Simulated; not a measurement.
**ZnNi: a hydrostatic pressure series**

An exercise on one series of results from a longer session: the logs are not shown, and one member is left open.

Program: an electronic-structure code. Level of theory: DFT r2SCAN, scalar-relativistic, plane waves, PAW. These are calculated values, not measurements.

**Starting point**

It takes space group Pm-3m (No. 221, cubic). The conventional cell has a = 2.908 Å, b = 2.908 Å, c = 2.908 Å, α = 90.00°, β = 90.00°, γ = 90.00°. Around Zn (site symmetry m-3m) lie 8 Ni at 2.52 Å. Around Ni (site symmetry m-3m) lie 8 Zn at 2.52 Å.

Coordinates:

```
Zn Ni
1.0
     2.90830    0.00000    0.00000
     0.00000    2.90830    0.00000
     0.00000    0.00000    2.90830
Zn Ni
1 1
Direct
  0.50000 0.50000 0.50000
  0.00000 0.00000 0.00000
```

Source of the structure: the Crystallography Open Database.

The first run:

(A quick probe on a coarse mesh, which set the mesh and smearing, is not shown.)

Contents of input.yaml:

```yaml
crystal:
  lattice:
    - [2.9083, 0.0, 0.0]
    - [0.0, 2.9083, 0.0]
    - [0.0, 0.0, 2.9083]
  atoms:
    - { symbol: Zn, position: [0.5, 0.5, 0.5] }
    - { symbol: Ni, position: [0.0, 0.0, 0.0], spin: 0.29 }
basis:
  ecutwfc: 500
kpoints:
  mp_grid: { grid: [8, 8, 8] }
hamiltonian:
  xc: r2scan
scf:
  occupations: { method: gaussian, width: 0.1 }
output:
  forces: true
  stress: true
  eigenvalues: true
  populations: true
magnetization:
  spin_polarized: true
relax:
  adjacent_minimum: "off"
  f_tol: 0.05
  max_steps: 80
  cell: { stress_tol: 0.5 }
```

Command:

```bash
$ dft run input.yaml --threads 1 --pin off --max-ram 2560MiB --backend cpu --events-out ev --progress --plain --runs-dir out
```

Steps of the session up to this table: Rough relaxation on the coarse mesh; Full relaxation; Relaxing at -2 GPa; Relaxing at 2 GPa; 5 GPa; Target pressure 10 GPa; Relaxing at 20 GPa; 40 GPa.

One table of the session follows, with a row left open; its other results are not shown here.

Lengths are those of the vectors of the cell that was run:

```
P (GPa)  V (Å³/atom)  a (Å)  b (Å)  c (Å)  ΔH (eV/atom)
     -2        11.72  2.862  2.862  2.862        -0.145
      0        11.57  2.850  2.850  2.850         0.000
      2            ?      ?      ?      ?             ?
      5        11.25  2.823  2.823  2.823         0.356
     10        10.98  2.801  2.801  2.801         0.703
     20        10.52  2.761  2.761  2.761         1.374
     40         9.85  2.701  2.701  2.701         2.642
```

Estimate the missing values for P (GPa) = 2.

Worked estimate for «V (Å³/atom)». A straight line through the neighbours (0, 11.57) and (5, 11.25) gives 11.57 + (11.25 − 11.57) × (2 − 0) / (5 − 0) = 11.44; a parabola fitted to 4 rows on both sides gives 11.44.

The run gave: V (Å³/atom): 11.44; a (Å): 2.839; b (Å): 2.839; c (Å): 2.839; ΔH (eV/atom): 0.144. In «V (Å³/atom)» the line misses by 0.00 and the parabola by 0.00.

ΔH is E + PV over the energy at zero pressure; a, b and c are the vectors of the computed cell. 

Caveats from the session: Other structures may take over in this range; these runs cannot find them. Other magnetic orders or occupations could lie lower; they were not searched in full. Warnings in the runs' records: stability check not made, seeded moment not kept.

Run times: 9 timed runs behind this (inputs of 2 atoms) took 19 s to 2.1 min of wall time each (median 1.8 min), on one thread of Arm Neoverse V1. Among them: r2SCAN single point, 19 s; r2SCAN cell relaxation (2 runs), 44 to 76 s each. Each time covers all that its run computed. The hosts were shared, so the times are rough. The program was a development build.
